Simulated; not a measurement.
Theory: DFT PBE, scalar-relativistic, plane waves, PAW. Cutoff 420 eV, Γ-centred meshes of about 0.25 Å⁻¹ or finer for metals and 0.3 Å⁻¹ for insulators (2π included), Gaussian smearing. No spin polarisation.

Relaxed structures of SnSe2, with energies over the first row. Coordination counts Se atoms around Sn (those within 1.25 times the shortest such distance or 1.15 times the sum of covalent radii, 1.27 where that leaves under three).

```tsv
#	form	sites	V (Å³/atom)	coordination	ΔE (meV/atom)
1	cadmium iodide type, P-3m1	Sn 1a; Se 2d	30.2	Sn 6	0
2	P6_3mc	Sn 2b; Se 2b, 2a	30.4	Sn 6	0
3	cadmium chloride type, R-3m	Sn 3a; Se 6c	31.8	Sn 6	1
4	C2/m	Sn 2a; Se 4i	33.7	Sn 6	2
```

A further structure, relaxed alike:

```yaml
crystal:
  lattice:
    - [-3.34545, 5.47062, 3.38497]
    - [3.34545, -5.47062, 3.38497]
    - [3.34545, 5.47062, -3.38497]
  atoms:
    - { symbol: Sn, position: [0.25000, 0.25000, 0.00000] }
    - { symbol: Sn, position: [0.75000, 0.75000, 0.00000] }
    - { symbol: Se, position: [0.12441, 0.79218, 0.91658] }
    - { symbol: Se, position: [0.87559, 0.20782, 0.08342] }
    - { symbol: Se, position: [0.62441, 0.70782, 0.33223] }
    - { symbol: Se, position: [0.37559, 0.29218, 0.66777] }
```

Task: Place it among the others.

Result: It is the highest, 50 meV/atom above row 1, with space group Ibam (No. 72) and 41.3 Å³/atom. Counting Se atoms around Sn, this cell has Sn 4 and row 1 has Sn 6. Sn has 4 Se at 2.58 Å and 2 Sn at 3.38 Å; Se has 2 Sn at 2.58 Å.

Weakly bound directions are ill-defined at this level, which has no dispersion term (P-3m1, P6_3mc, R-3m, C2/m, Ibam), and this can change margins and order among such cells. With atoms moved at random, row 1, row 2 and row 3 came back. Row 4 and the further cell had no clear such test and can be saddle points. Row 1 has the structure into which a cell as deposited in COD relaxes.

Wall time of the runs, where recorded: PBE cell relaxation (6 runs, 3 to 6 atoms), 8.1 s to 1.9 min each on one thread; PBE phonon run, 89 s on 3 threads. They ran on AMD EPYC 9R45 (Zen 5). Launch command of the longest: `dft run input.yaml --threads 1 --pin off --max-ram 2560MiB --backend cpu --events-out ev --progress --plain --runs-dir out`. This isn't a like-for-like benchmark. The hosts were shared, and the program was a development build.
